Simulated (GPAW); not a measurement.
# YTe (Fm-3m) in GPAW: convergence with convergence criteria

Aim: find how far convergence criteria must go before the results for YTe settle, at r2SCAN. This setting moves, with any that are tied to it; all else stays.

All numbers are computed with GPAW 26.7.0; they aren't measurements. Logs are shortened: lines on timing, memory, paths and dates and some standing lists are left out, and cuts for length are marked. The log counts tension as positive stress, the text compression.

### 1 The structure

The structure is cubic, space group Fm-3m (No. 225). Conventional cell: a = 6.080 Å, b = 6.080 Å, c = 6.080 Å, α = 90.00°, β = 90.00°, γ = 90.00°. Te (site symmetry m-3m) is surrounded by 6 Y at 3.04 Å. Y (site symmetry m-3m) has 6 Te at 3.04 Å as nearest neighbours.

### 2 With convergence criteria density=0.001 energy=0.01 eigenstates=0.0001

run.py

```python
from ase import Atoms
from ase.dft.bandgap import bandgap
from ase.io import write
from ase.units import GPa
from gpaw import GPAW, PW

atoms = Atoms(['Te', 'Y'],
              cell=[[0.0, 3.04, 3.04],
                    [3.04, 0.0, 3.04],
                    [3.04, 3.04, 0.0]],
              scaled_positions=[[0.0, 0.0, 0.0],
                                [0.5, 0.5, 0.5]],
              pbc=True)

calc = GPAW(mode=PW(600),
            xc='MGGA_X_R2SCAN+MGGA_C_R2SCAN',
            kpts={'size': (8, 8, 8), 'gamma': True},
            occupations={'name': 'fermi-dirac', 'width': 0.05},
            nbands=19,
            convergence={'density': 0.001, 'energy': 0.01, 'eigenstates': 0.0001},
            maxiter=100,
            txt='gpaw.txt')
atoms.calc = calc
energy = atoms.get_potential_energy()
forces = atoms.get_forces()
stress = atoms.get_stress()
calc.write('gs.gpw')
write('result.traj', atoms)
print(f'Energy: {energy:.6f} eV')
print('Forces (eV/A):')
print(forces.round(4))
print('Stress (GPa):', (stress / GPa).round(3))
print('Fermi level:', round(calc.get_fermi_level(), 4), 'eV')
print(f'Gap: {bandgap(calc)[0]:.4f} eV, direct: {bandgap(calc, direct=True)[0]:.4f} eV')
```

Potentials or basis: GPAW PAW data sets (gpaw-data 1.2.1), pw.

The run is started by

```console
$ OMP_NUM_THREADS=1 python run.py
```

gpaw.txt:

```text
__  _  _
 | _ |_)|_||  |
 |__||  | ||/\| - 26.7.0

Input parameters:
  mode=PW(ecut=600.0),
  convergence={'density': 0.001, 'energy': 0.01, 'eigenstates': 0.0001},
  kpts=MonkhorstPack(size=(8, 8, 8), gamma=True),
  maxiter=100,
  nbands=19,
  occupations=Occupations(name='fermi-dirac', width=0.05),
  xc=XC(name='MGGA_X_R2SCAN+MGGA_C_R2SCAN')

Diagonalizing LCAO Hamiltonian
Converting LCAO to pw mode

                Y

       Te

Atoms  # Å, Bohr magnetons
|   | symbol |        x |        y |        z |    initial magnetic moments |
|---|--------|----------|----------|----------|-----------------------------|
| 0 |     Te | 0.000000 | 0.000000 | 0.000000 | ( 0.0000,  0.0000,  0.0000) |
| 1 |      Y | 3.040000 | 3.040000 | 3.040000 | ( 0.0000,  0.0000,  0.0000) |

Unit cell  # Å
| periodic |        x |        y |        z |  lengths |    angles |
|----------|----------|----------|----------|----------|-----------|
|      yes | 0.000000 | 3.040000 | 3.040000 | 4.299209 | 60.000000 |
|      yes | 3.040000 | 0.000000 | 3.040000 | 4.299209 | 60.000000 |
|      yes | 3.040000 | 3.040000 | 0.000000 | 4.299209 | 60.000000 |

Number of symmetries: 48
Symmetry operations  # r_c * U_cc + t_c -> r_c
|    | kind |            matrix            |
|----|------|------------------------------|
|  0 |  σ   |  1, 0, 0,  1, 0,-1,  1,-1, 0 |
|  1 |  C2  |  1, 0, 0,  1,-1, 0,  1, 0,-1 |
|  2 |  E   |  1, 0, 0,  0, 1, 0,  0, 0, 1 |
|  3 |  σ   |  1, 0, 0,  0, 0, 1,  0, 1, 0 |
|  4 |  C4  |  1, 0,-1,  1, 0, 0,  1,-1, 0 |
|  5 |  S6  |  1, 0,-1,  1,-1, 0,  1, 0, 0 |
|  6 |  σ   |  1, 0,-1,  0, 1,-1,  0, 0,-1 |
|  7 |  C3  |  1, 0,-1,  0, 0,-1,  0, 1,-1 |
|  8 |  S6  |  1,-1, 0,  1, 0, 0,  1, 0,-1 |
|  9 |  C4  |  1,-1, 0,  1, 0,-1,  1, 0, 0 |
| 10 |  C3  |  1,-1, 0,  0,-1, 1,  0,-1, 0 |
| 11 |  σ   |  1,-1, 0,  0,-1, 0,  0,-1, 1 |
| 12 |  σ   |  0, 1, 0,  1, 0, 0,  0, 0, 1 |
| 13 |  C4  |  0, 1, 0,  0, 1,-1, -1, 1, 0 |
| 14 |  C3  |  0, 1, 0,  0, 0, 1,  1, 0, 0 |
| 15 |  S6  |  0, 1, 0, -1, 1, 0,  0, 1,-1 |
| 16 |  C2  |  0, 1,-1,  1, 0,-1,  0, 0,-1 |
| 17 |  σ   |  0, 1,-1,  0, 1, 0, -1, 1, 0 |
| 18 |  S4  |  0, 1,-1,  0, 0,-1,  1, 0,-1 |
| 19 |  C4  |  0, 1,-1, -1, 1, 0,  0, 1, 0 |
| 20 |  C3  |  0, 0, 1,  1, 0, 0,  0, 1, 0 |
| 21 |  σ   |  0, 0, 1,  0, 1, 0,  1, 0, 0 |
| 22 |  S6  |  0, 0, 1,  0,-1, 1, -1, 0, 1 |
| 23 |  C4  |  0, 0, 1, -1, 0, 1,  0,-1, 1 |
| 24 |  S4  |  0, 0,-1,  1, 0,-1,  0, 1,-1 |
| 25 |  C3  |  0, 0,-1,  0, 1,-1,  1, 0,-1 |
| 26 |  C2  |  0, 0,-1,  0,-1, 0, -1, 0, 0 |
| 27 |  S6  |  0, 0,-1, -1, 0, 0,  0,-1, 0 |
| 28 |  S4  |  0,-1, 1,  1,-1, 0,  0,-1, 0 |
| 29 |  C4  |  0,-1, 1,  0, 0, 1, -1, 0, 1 |
| 30 |  C2  |  0,-1, 1,  0,-1, 0,  1,-1, 0 |
| 31 |  σ   |  0,-1, 1, -1, 0, 1,  0, 0, 1 |
| 32 |  C3  |  0,-1, 0,  1,-1, 0,  0,-1, 1 |
| 33 |  S6  |  0,-1, 0,  0, 0,-1, -1, 0, 0 |
| 34 |  S4  |  0,-1, 0,  0,-1, 1,  1,-1, 0 |
| 35 |  C2  |  0,-1, 0, -1, 0, 0,  0, 0,-1 |
| 36 |  C2  | -1, 1, 0,  0, 1, 0,  0, 1,-1 |
| 37 |  S6  | -1, 1, 0,  0, 1,-1,  0, 1, 0 |
| 38 |  S4  | -1, 1, 0, -1, 0, 1, -1, 0, 0 |
| 39 |  C3  | -1, 1, 0, -1, 0, 0, -1, 0, 1 |
| 40 |  S6  | -1, 0, 1,  0, 0, 1,  0,-1, 1 |
| 41 |  C2  | -1, 0, 1,  0,-1, 1,  0, 0, 1 |
| 42 |  C3  | -1, 0, 1, -1, 1, 0, -1, 0, 0 |
| 43 |  S4  | -1, 0, 1, -1, 0, 0, -1, 1, 0 |
| 44 |  C2  | -1, 0, 0,  0, 0,-1,  0,-1, 0 |
| 45 |  i   | -1, 0, 0,  0,-1, 0,  0, 0,-1 |
| 46 |  σ   | -1, 0, 0, -1, 1, 0, -1, 0, 1 |
| 47 |  C2  | -1, 0, 0, -1, 0, 1, -1, 1, 0 |

BZ-sampling:
  Number of BZ points: 512
  Number of IBZ points: 29

  Monkhorst-Pack size: [8, 8, 8]
  Monkhorst-Pack shift: [0.0625, 0.0625, 0.0625]

K-points  # in reciprocal-cell coordinates
|     |                                coordinates |     weight |
|-----|--------------------------------------------|------------|
|   0 | (  0.00000000,   0.00000000,   0.00000000) | 0.00195312 |
|   1 | (  0.12500000,   0.12500000,   0.00000000) | 0.01171875 |
|   2 | (  0.12500000,   0.12500000,   0.12500000) | 0.01562500 |
|   3 | (  0.25000000,   0.12500000,   0.12500000) | 0.02343750 |
|   4 | (  0.25000000,   0.25000000,   0.00000000) | 0.01171875 |
|   5 | (  0.25000000,   0.25000000,   0.12500000) | 0.04687500 |
|   6 | (  0.25000000,   0.25000000,   0.25000000) | 0.01562500 |
|   7 | (  0.37500000,   0.25000000,  -0.37500000) | 0.04687500 |
|   8 | (  0.37500000,   0.25000000,   0.12500000) | 0.04687500 |
|   9 | (  0.37500000,   0.25000000,   0.25000000) | 0.04687500 |
| ... |                                            |            |
|  28 | (  0.50000000,   0.50000000,   0.50000000) | 0.00781250 |

Plane wave coefficients: 1895
Cutoff: 600.0 eV

Spin-components: 1 (collinear spins)
Bands:           19
Projectors:      11
Spin-degeneracy: 2
Datatype:        complex128

Parallelization:
  kpt:    1
  domain: 1
  band:   1

Density:
  Valence electrons: 17.0
  Components: 1
  Grid points: [25 25 25]
  Charge: 0.0  # |e|

Potential:
  Grid points: [25 25 25]

species:
  Te:
    name:    Tellurium
    Z:       52.0
    valence: 6
    core:    46
    charge:  0.0  # [|e|]
    compensation charges:
      type: gauss
      rc: 0.36  # [Å]
      lmax: 2
    cutoffs:
      filter: 2.09  # [Å]
      core: 3.17  # [Å]
    projectors
    | kind |    occ | energy [eV] | rcut [Å] |
    |------|--------|-------------|----------|
    |   5s |  2.000 |     -15.089 |    1.180 |
    |   5p |  4.000 |      -5.955 |    1.196 |
    |    s |        |      12.123 |    1.180 |
    |    p |        |      21.256 |    1.196 |
    |    d |        |       0.000 |    1.238 |

    Using partial waves for Te as LCAO basis

  Y:
    name:    Yttrium
    Z:       39.0
    valence: 11
    core:    28
    charge:  0.0  # [|e|]
    compensation charges:
      type: gauss
      rc: 0.40  # [Å]
      lmax: 2
    cutoffs:
      filter: 2.39  # [Å]
      core: 1.70  # [Å]
    projectors
    | kind |    occ | energy [eV] | rcut [Å] |
    |------|--------|-------------|----------|
    |   4s |  2.000 |     -47.973 |    1.328 |
    |   5s |  2.000 |      -4.101 |    1.328 |
    |   4p |  6.000 |     -27.921 |    1.318 |
    |   5p |  0.000 |      -1.441 |    1.318 |
    |   4d |  1.000 |      -2.517 |    1.286 |
    |    d |        |      24.695 |    1.286 |

    Using partial waves for Y as LCAO basis

Reference energy: -276882.067366  # eV

eigensolver:
  PPCG
  Converge bands: occupied
  niter=2

density mixing:
  MSR1-Mixer
  Pratt-step length: 0.05
  Maximum mixing coefficient: 0.75
  Old densities: 10
  SVD Regularization: 0.005
  Good broyden scale: 1.0
  Trust region scale: 1.0
  Backstep threshold: 4.0
  History deletion threshold: 6.0
  Fourier metric: weight=20.0, sigma=0.015

occupation numbers:
  Fermi-Dirac:
    width: 0.0500  # eV

poisson solver:
  ecut: 4800.0  # eV

xc functional:
  name: MGGA_X_R2SCAN+MGGA_C_R2SCAN with 2 nearest neighbor stencil

convergence criteria:
- Maximum integral of absolute [dens]ity change: 0.001 electrons / valence electron
- Maximum [total energy] change in last 3 cyles: 0.01 eV / valence electron
- Maximum integral of absolute [eigenst]ate change: 0.0001 eV^2 / valence electron
maximum number of iterations: 100

SCF iterations
|iter     | |      energy | eigst |  dens |
|---------|-|-------------|-------|-------|
|iter:   1| |  -41.141117 | -0.09 |       |
|iter:   2| |  -37.209244 | -1.47 | -1.43 |
|iter:   3| |-14467.081378 | +3.52 | -1.35 |
|iter:   4| |  -27.106669 | +1.72 | +1.00 |
|iter:   5| |  -37.108362 | +0.32 | -0.83 |
|iter:   6| |  -37.231939 | -1.26 | -1.89 |
|iter:   7| |  -37.236410c| -3.03 | -2.14 |
|iter:   8| |  -37.234923c| -4.03c| -2.34 |
|iter:   9| |  -37.234981c| -4.37c| -2.83 |
|iter:  10| |  -37.234915c| -4.93c| -2.93 |
|iter:  11| |  -37.234900c| -5.32c| -3.17c|

Converged in 11 steps
Energy contributions relative to reference atoms: (reference = -276882.067366)

Energy contributions:
  Kinetic:           9.383486
  Coulomb:          -7.437167
  Zero:             -0.324532
  External:          0.000000
  Xc:              -38.849550
  Entropy:          -0.014275
  Spinorbit:         0.000000
  ----------------------------
  Free energy:     -37.242037
  Extrapolated:    -37.234900

dipole moment: (-25.740235, -25.740235, -25.740235)  # |e|*Ang

Fermi level: 9.132
Eigenvalues  # (at kpt = [0.000, 0.000, 0.000])
| band index |      eig [eV] | occ [0-2] |
|------------|---------------|-----------|
|          0 |       -36.430 |     2.000 |
|        ... |               |           |
|          3 |       -15.779 |     2.000 |
|          4 |        -4.887 |     2.000 |
|          5 |         6.515 |     2.000 |
|          6 |         6.515 |     2.000 |
|          7 |         6.515 |     2.000 |
|          8 |         8.840 |     1.994 |
[... 8 lines left out ...]
|         17 |        19.720 |     0.000 |
|         18 |        20.401 |     0.000 |

No gap
No difference between direct/indirect transitions

Forces  # eV/Ang
|        x |        y |        z |
|----------|----------|----------|
| -0.00000 | -0.00000 | -0.00000 |  # Te   0
|  0.00000 |  0.00000 | -0.00000 |  # Y    1

Stress tensor  # eV/Ang^3
|         x |         y |         z |
|-----------|-----------|-----------|
| -0.016890 | -0.000000 |  0.000000 |
| -0.000000 | -0.016890 |  0.000000 |
|  0.000000 |  0.000000 | -0.016890 |

# Writing to gs.gpw (mode='')
```

Wall time 88 s (1 thread of Arm Neoverse N1, shared host); peak memory 0.31 GiB.

Results:

```
Free energy            : -37.2420 eV
Pressure               : 2.7 GPa
Band gap on the k mesh : none (metal or under the smearing width)
```

### 3 With convergence criteria default

Edit run.py of step 2 so:

```diff
@@ -19,3 +19,2 @@
             nbands=19,
-            convergence={'density': 0.001, 'energy': 0.01, 'eigenstates': 0.0001},
             maxiter=100,
```

Potentials or basis: GPAW PAW data sets (gpaw-data 1.2.1), pw.

The run is started by

```console
$ OMP_NUM_THREADS=1 python run.py
```

Wall time 2.2 min (1 thread of Arm Neoverse N1, shared host); peak memory 0.31 GiB.

The run converged. Its results:

```yaml
Free_energy: -37.2420 eV
Pressure: 2.9 GPa
Band_gap_on_the_k_mesh: none (metal or under the smearing width)
```

### 4 With convergence criteria density=1e-05 energy=1e-05

Edit run.py of step 3 so:

```diff
@@ -19,2 +19,3 @@
             nbands=19,
+            convergence={'density': 1e-05, 'energy': 1e-05},
             maxiter=100,
```

The run is started by

```console
$ OMP_NUM_THREADS=1 python run.py
```

It took 2.4 min on 1 thread of Arm Neoverse N1, shared host; peak memory 0.31 GiB.

The run converged. Its results:

```yaml
Free_energy: -37.2420 eV
Pressure: 2.9 GPa
Band_gap_on_the_k_mesh: none (metal or under the smearing width)
```

### 5 With convergence criteria density=1e-05 forces=0.0001

Edit run.py of step 4 so:

```diff
@@ -19,3 +19,3 @@
             nbands=19,
-            convergence={'density': 1e-05, 'energy': 1e-05},
+            convergence={'density': 1e-05, 'forces': 0.0001},
             maxiter=100,
```

The run is started by

```console
$ OMP_NUM_THREADS=1 python run.py
```

It took 2.5 min on 1 thread of Arm Neoverse N1, shared host; peak memory 0.31 GiB.

Results (log left out):

```
Free energy            : -37.2420 eV
Pressure               : 2.9 GPa
Band gap on the k mesh : none (metal or under the smearing width)
```

### 6 With convergence criteria density=1e-06 energy=1e-06 eigenstates=1e-10

Edit run.py of step 5 so:

```diff
@@ -19,3 +19,3 @@
             nbands=19,
-            convergence={'density': 1e-05, 'forces': 0.0001},
+            convergence={'density': 1e-06, 'energy': 1e-06, 'eigenstates': 1e-10},
             maxiter=100,
```

Potentials or basis: GPAW PAW data sets (gpaw-data 1.2.1), pw.

The run is started by

```console
$ OMP_NUM_THREADS=1 python run.py
```

Run time: 2.8 min. Hardware: 1 thread of Arm Neoverse N1, shared host; peak memory 0.31 GiB.

Results (log left out):

```yaml
Free_energy: -37.2420 eV
Pressure: 2.9 GPa
Band_gap_on_the_k_mesh: none (metal or under the smearing width)
```

### 7 Result

| convergence criteria | energy less the tightest run, at zero smearing (meV/atom) | pressure (GPa) | SCF cycles | CPU time (s) | peak memory (GiB) |
| --- | --- | --- | --- | --- | --- |
| density=0.001 energy=0.01 eigenstates=0.0001 | 0.00 | 2.71 | 11 | 88 | 0.31 |
| default | 0.00 | 2.88 | 14 | 130 | 0.31 |
| density=1e-05 energy=1e-05 | 0.00 | 2.87 | 16 | 150 | 0.31 |
| density=1e-05 forces=0.0001 | 0.00 | 2.87 | 17 | 150 | 0.31 |
| density=1e-06 energy=1e-06 eigenstates=1e-10 | 0.00 | 2.87 | 18 | 170 | 0.31 |

Against the tightest run, the energy stays within 1 meV/atom from density=0.001 energy=0.01 eigenstates=0.0001 on; the pressure stays within 0.1 GPa from default on. The tightest run that finished is the yardstick and may itself not be fully converged.

Caveats: the PAW data sets were made with another functional, which shifts forces and pressure a little.
